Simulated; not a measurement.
Structure: Li5NCl2 (R-3m) from a database structure, at its r2SCAN minimum. It is trigonal, R-3m (No. 166); conventional cell a = 3.623 Å, c = 28.563 Å, 13.53 Å³ an atom. Li has 6 Cl at 2.56 Å; Li has 1 N at 1.90 Å and 3 Cl at 2.51 Å; Li has 3 N at 2.10 Å and 3 Li at 2.14 Å; N has 8 Li at 1.90–2.10 Å; Cl has 6 Li at 2.51–2.56 Å.

```
Li N Cl
1.0
     1.81132    1.04577    9.52085
    -1.81132    1.04577    9.52085
     0.00000   -2.09153    9.52085
Li N Cl
5 1 2
Direct
  0.50000 0.50000 0.50000
  0.93332 0.93332 0.93332
  0.06668 0.06668 0.06668
  0.67425 0.67425 0.67425
  0.32575 0.32575 0.32575
  0.00000 0.00000 0.00000
  0.21835 0.21835 0.21835
  0.78165 0.78165 0.78165
```

3 runs of the program on this cell differ in the functional (and in the settings that go with it). Levels are in eV from each run's valence top; v1 is the last filled band, c1 the first empty one.

Run A, mean stress -0.2 GPa (compression positive):

| point | v4 | v3 | v2 | v1 | c1 | c2 |
| --- | --- | --- | --- | --- | --- | --- |
| Γ | -4.33 | -1.85 | 0.00 | 0.00 | 3.20 | 4.15 |
| T | -4.33 | -2.02 | 0.00 | 0.00 | 3.89 | 3.90 |
| H₂ | -5.22 | -1.72 | -1.69 | -0.65 | 4.45 | 4.93 |
| L | -4.79 | -1.94 | -1.04 | -0.80 | 3.12 | 5.26 |
| S₀ | -5.23 | -1.71 | -1.70 | -0.65 | 4.48 | 4.87 |
| F | -4.78 | -2.02 | -1.05 | -0.78 | 3.81 | 4.45 |

Run B, mean stress +0.9 GPa (compression positive):

| point | v4 | v3 | v2 | v1 | c1 | c2 |
| --- | --- | --- | --- | --- | --- | --- |
| Γ | -4.00 | -1.71 | 0.00 | 0.00 | 2.15 | 3.06 |
| T | -4.00 | -1.89 | 0.00 | 0.00 | 2.81 | 2.82 |
| H₂ | -4.84 | -1.57 | -1.54 | -0.60 | 3.38 | 3.84 |
| L | -4.42 | -1.76 | -0.96 | -0.73 | 2.11 | 4.18 |
| S₀ | -4.84 | -1.56 | -1.55 | -0.60 | 3.41 | 3.77 |
| F | -4.42 | -1.84 | -0.97 | -0.72 | 2.79 | 3.38 |

Run C, mean stress 0.0 GPa (compression positive):

| point | v4 | v3 | v2 | v1 | c1 | c2 |
| --- | --- | --- | --- | --- | --- | --- |
| Γ | -4.30 | -1.74 | 0.00 | 0.00 | 2.68 | 3.59 |
| T | -4.30 | -1.90 | 0.00 | 0.00 | 3.34 | 3.38 |
| H₂ | -5.15 | -1.58 | -1.55 | -0.60 | 3.83 | 4.32 |
| L | -4.74 | -1.79 | -0.95 | -0.74 | 2.55 | 4.58 |
| S₀ | -5.16 | -1.57 | -1.56 | -0.60 | 3.86 | 4.25 |
| F | -4.73 | -1.86 | -0.96 | -0.72 | 3.22 | 3.84 |

Task: Match the runs to PBE, r2SCAN, HSE06.

Result: A is HSE06, B is PBE, C is r2SCAN. In order of the gap: PBE 2.11, r2SCAN 2.55, HSE06 3.12 eV.

The values are computed, spin-unpolarised, and not measurements.

The stress of a hybrid is loosely converged in these runs.

Wall time of the runs with 8 atoms in the input: PBE band structure, 2.1 s; r2SCAN single point, 3.3 s; PBE relaxation, 6.6 s; r2SCAN relaxation, 18 s; HSE06 single point, 2.2 min. They ran on 4 threads of Intel Xeon Platinum 8559C (Emerald Rapids). Launch command: `dft run input.yaml --threads 4 --pin off --max-ram 5529MiB --backend cpu --events-out ev --progress --plain --runs-dir out`. The times give a sense of scale, and aren't a controlled comparison. The hosts were shared, so the times are rough. The program was a development build.
